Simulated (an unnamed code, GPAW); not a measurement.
This is a calculation of Ti3In for GPAW 26.7.0 (ASE script). Atoms were shifted at random by some hundredths of an Å from the given cell, which wasn't relaxed again for these runs. The cell comes from a database or a generator and needn't be the stable form of this composition.

run.py

```python
from ase import Atoms
from ase.dft.bandgap import bandgap
from ase.io import write
from ase.units import GPa
from gpaw import GPAW, PW, setup_paths

setup_paths.insert(0, '.')

atoms = Atoms(['In', 'Ti', 'Ti', 'Ti'],
              cell=[[4.1562282633, 0.0, 0.0],
                    [0.0, 4.1562282633, 0.0],
                    [0.0, 0.0, 4.1562282633]],
              scaled_positions=[[-0.000197, 0.006315, -0.002553],
                                [0.498893, 0.507192, 0.004107],
                                [0.488086, -0.002916, 0.508321],
                                [-0.004978, 0.508422, 0.501468]],
              pbc=True)

calc = GPAW(mode=PW(600),
            xc='PBEsol',
            kpts={'size': (7, 7, 7), 'gamma': True},
            occupations={'name': 'fermi-dirac', 'width': 0.05},
            nbands=44,
            convergence={'density': 1e-05, 'energy': 1e-05},
            maxiter=150,
            txt='gpaw.txt')
atoms.calc = calc
energy = atoms.get_potential_energy()
forces = atoms.get_forces()
stress = atoms.get_stress()
calc.write('gs.gpw')
write('result.traj', atoms)
print(f'Energy: {energy:.6f} eV')
print('Forces (eV/A):')
print(forces.round(4))
print('Stress (GPa):', (stress / GPa).round(3))
print('Fermi level:', round(calc.get_fermi_level(), 4), 'eV')
print(f'Gap: {bandgap(calc)[0]:.4f} eV, direct: {bandgap(calc, direct=True)[0]:.4f} eV')
```

Potentials or basis: PAW data sets generated in the run's folder for this functional, pw.

The run is started by

```console
$ gpaw-setup -f PBEsol In Ti
$ OMP_NUM_THREADS=1 python run.py
```

Task: Set up the same calculation for the unnamed code. Potentials or basis there: all-electron LAPW, scalar-relativistic.

Result: As run (cutoffs and basis follow the program's own potentials, and thresholds, step limits or extra output files can differ):

input.yaml

```yaml
crystal:
  lattice:
    - [4.1562282633, 0.0, 0.0]
    - [0.0, 4.1562282633, 0.0]
    - [0.0, 0.0, 4.1562282633]
  atoms:
    - { symbol: In, position: [-0.000197, 0.006315, -0.002553] }
    - { symbol: Ti, position: [0.498893, 0.507192, 0.004107] }
    - { symbol: Ti, position: [0.488086, -0.002916, 0.508321] }
    - { symbol: Ti, position: [-0.004978, 0.508422, 0.501468] }
kpoints:
  mp_grid: { grid: [7, 7, 7] }
scf:
  occupations: { method: fermi_dirac, width: 0.05 }
hamiltonian:
  xc: pbesol
  pseudopotentials: { kind: all_electron, lapw: { basis_error: 0.001 } }
output:
  forces: true
  stress: true
  eigenvalues: true
  populations: true
```

Potentials or basis: all-electron LAPW, scalar-relativistic.

The run is started by

```console
$ dft run input.yaml --threads 2 --pin off --max-ram 8192MiB --backend cpu --events-out ev --progress --plain --runs-dir out
```

Both were run:

|  | GPAW | unnamed code |
| --- | --- | --- |
| Pressure | -4.1 GPa | -3.6 GPa |
| Largest force | 0.450 eV/Å | 0.448 eV/Å |

Where the unnamed code's input types no cutoff or centring, it takes its own default and a Γ-centred mesh.

Pressure is positive in compression.

Wall-clock times with 4 atoms in the input: PBEsol single point in the unnamed code, 3.5 min on 2 threads of Arm Neoverse N1. The hosts were shared, so the times are rough. The unnamed code was a development build.
